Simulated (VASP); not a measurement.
SnSb:

```
CELL_PARAMETERS angstrom
0.00000 3.06500 3.06500
3.06500 0.00000 3.06500
3.06500 3.06500 0.00000
ATOMIC_POSITIONS crystal
Sn 0.00000 0.00000 0.00000
Sb 0.50000 0.50000 0.50000
```

Measurements of this composition are mostly on another form, of space group No. 166.

| Property | Result |
| --- | --- |
| Program | VASP 6.6.1 |
| Task | relaxation of cell and atoms |
| Functional | PBE |
| Potentials or basis | VASP PAW PBE potentials, release 64 (Sn_d, Sb) |
| Cutoff | 600 eV |
| k mesh | 12 × 12 × 12 |
| Occupations | gaussian, width 0.1 eV |
| Spin | no spin polarisation |

At the start: pressure 1.6 GPa; volume 28.79 Å³/atom.

Task: How do energy, volume and symmetry change on relaxing?

Result: Over 3 steps the energy falls by 3.9 meV/atom and the volume is 29.62 Å³/atom (+2.9 %); space group Fm-3m (No. 225, to 0.05 Å).

The path:
| step | energy change (eV) | largest force (eV/Å) | pressure (GPa) | volume (Å³) |
| --- | --- | --- | --- | --- |
| 1 | 0.0000 | 0.0000 | 1.57 | 57.59 |
| 2 | -0.0064 | 0.0000 | -0.61 | 59.97 |
| 3 | -0.0078 | 0.0000 | 0.01 | 59.23 |

Final structure:
```yaml
crystal:
  lattice:
    - [0.00000, 3.09391, 3.09391]
    - [3.09391, 0.00000, 3.09391]
    - [3.09391, 3.09391, 0.00000]
  atoms:
    - { symbol: Sn, position: [0.00000, 0.00000, 0.00000] }
    - { symbol: Sb, position: [0.50000, 0.50000, 0.50000] }
```

Run time: the PBE cell relaxation behind this (2 atoms in its input) took 1.8 min of wall time on one MPI rank of Intel Xeon Platinum 8259CL (Skylake/Cascade Lake). The command was `mpirun -np 1 vasp_std > vasp.out`. The host was shared with other jobs.
